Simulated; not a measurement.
Density of states of B2O (P-3m1, a = 2.565 Å, b = 2.565 Å, c = 11.460 Å, α = 90.00°, β = 90.00°, γ = 120.00°), in states per eV and primitive cell, averaged over bins of 0.3 eV. The calculation used DFT PBE, scalar-relativistic, plane waves, PAW.

Plane waves to 420 eV, a k mesh through Γ of 18×18×4 on the computed 6-atom cell and Gaussian smearing (0.10 eV); no spin polarisation.

The cell is relaxed at this level. The states (both spins) are summed by tetrahedra on a 27×27×6 mesh at the self-consistent density. Energies are bin centres; the table starts no lower than −8 eV and ends at 6 eV, or lower where the solved bands end.

It is a metal at this level.

```
E − E_F (eV) total B 2p O 2p B 2s O 2s
       -7.90   2.02  0.67  1.12  0.19  0.03
       -7.60   2.37  0.74  1.40  0.18  0.03
       -7.30   2.54  0.74  1.61  0.15  0.03
       -7.00   2.66  0.71  1.75  0.16  0.03
       -6.70   2.39  0.67  1.49  0.18  0.03
       -6.40   2.20  0.55  1.47  0.14  0.03
       -6.10   2.39  0.56  1.60  0.16  0.05
       -5.80   3.22  0.55  2.42  0.17  0.07
       -5.50   4.45  0.62  3.49  0.18  0.13
       -5.20   1.48  0.30  1.03  0.09  0.05
       -4.90   0.41  0.28  0.03  0.08  0.00
       -4.60   0.42  0.34  0.00  0.08  0.00
       -4.30   0.68  0.57  0.00  0.09  0.00
       -4.00   0.71  0.61  0.00  0.08  0.00
       -3.70   0.75  0.65  0.00  0.08  0.00
       -3.40   1.21  0.99  0.07  0.13  0.00
       -3.10   2.02  1.53  0.28  0.18  0.00
       -2.80   1.90  1.22  0.46  0.19  0.01
       -2.50   0.98  0.51  0.33  0.12  0.00
       -2.20   0.98  0.50  0.35  0.12  0.00
       -1.90   1.04  0.50  0.41  0.12  0.00
       -1.60   2.21  0.70  1.16  0.27  0.02
       -1.30   1.06  0.88  0.01  0.16  0.00
       -1.00   0.81  0.69  0.00  0.11  0.00
       -0.70   0.83  0.71  0.00  0.12  0.00
       -0.40   0.97  0.83  0.00  0.13  0.00
       -0.10   1.10  0.97  0.00  0.12  0.00
        0.20   1.12  1.00  0.00  0.11  0.00
        0.50   0.91  0.81  0.00  0.10  0.00
        0.80   0.94  0.84  0.00  0.10  0.00
        1.10   0.81  0.72  0.00  0.09  0.00
        1.40   0.64  0.57  0.00  0.07  0.00
        1.70   0.52  0.47  0.00  0.05  0.00
        2.00   0.44  0.40  0.00  0.04  0.00
        2.30   0.36  0.33  0.00  0.03  0.00
        2.60   0.40  0.34  0.02  0.01  0.02
        2.90   0.93  0.66  0.11  0.02  0.10
        3.20   1.45  1.05  0.11  0.08  0.11
        3.50   2.02  1.48  0.12  0.17  0.13
        3.80   1.88  1.34  0.13  0.12  0.15
        4.10   1.50  1.05  0.14  0.09  0.11
        4.40   1.87  1.26  0.20  0.12  0.15
        4.70   2.98  2.05  0.20  0.20  0.24
        5.00   1.55  1.02  0.07  0.15  0.15
        5.30   1.27  0.65  0.12  0.18  0.19
        5.60   1.57  0.83  0.16  0.21  0.21
```

The columns after the total are the Löwdin projections on the occupied valence shells of the potentials. The rest of the total lies in shells that are empty in the free atom, which aren't projected, and between the atoms.

The cell holds layers, and where no dispersion correction was added their binding is poorly described. Spin polarisation was left out, and a magnetic state may lie lower.

Cost: 1 run of about 1.5 core-minutes, on Arm Neoverse V2 (shared hosts).